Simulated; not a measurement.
## Electric field gradients in AlTlCl₄

The cell is a Materials Project structure (computed, not necessarily an observed phase), atoms as given.

```cif
data_AlTlCl4
_symmetry_space_group_name_H-M 'Pnma'
_symmetry_Int_Tables_number 62
_cell_length_a 10.8047
_cell_length_b 7.0311
_cell_length_c 9.3074
_cell_angle_alpha 90.000
_cell_angle_beta 90.000
_cell_angle_gamma 90.000
loop_
_atom_site_label
_atom_site_type_symbol
_atom_site_symmetry_multiplicity
_atom_site_Wyckoff_symbol
_atom_site_fract_x
_atom_site_fract_y
_atom_site_fract_z
Al Al 4 c 0.4353 0.2500 0.3139
Tl Tl 4 c 0.6882 0.7500 0.1893
Cl9 Cl 8 d 0.4256 0.4971 0.1788
Cl10 Cl 4 c 0.2783 0.2500 0.4536
Cl16 Cl 4 c 0.8928 0.7500 0.9269
```

One atom of each set is listed.

The numbers come from a DFT calculation (r2SCAN, plane waves and PAW, scalar-relativistic, 500 eV cutoff, Γ-centred 3×4×3 k-points, Fermi–Dirac smearing 0.02 eV).

C_Q = eQV_zz/h, which is 24.18 MHz for Q = 1 b and V_zz = 10²¹ V/m²; η = (V_xx − V_yy)/V_zz. ν_Q = 3|C_Q|/[2I(2I − 1)].

Al-27: I = 5/2, Q = 146.6 mb; Cl-37: I = 3/2, Q = -63.93 mb. Q values from Pyykkö, Mol. Phys. 116, 1328 (2018).

```csv
site,atoms,first shell,C_Q (MHz),η,ν_Q (MHz)
Al,4,4 Cl at 2.13–2.15 Å,-1.29,0.21,0.194
Cl9,8,1 Al at 2.15 Å; also 2 Tl at 3.35 Å,-15.7,0.16,7.85
Cl10,4,1 Al at 2.14 Å; also 1 Tl at 3.34 Å,-16.6,0.16,8.30
Cl16,4,1 Al at 2.13 Å; also 1 Tl at 3.29 Å,-19.0,0.03,9.52
```

At Cl9, Cl10 and Cl16 V_zz points along its bond to Al (within 2°) in each case.

Tl has no stable isotope with a ground-state quadrupole moment in the table, so these sites are left out.

With these PAW files V_zz is typically within 2 to 3 % of all-electron values, but misses above 10 % occur on Al.

Timing: the run behind this (24 atoms in its input) took 5.4 min of wall time on one thread of Arm Neoverse N1. The command was `dft run input.yaml --threads 1 --pin off --max-ram 2560MiB --backend cpu --events-out ev --progress --plain --runs-dir out`. The host was shared, and the program was a development build.
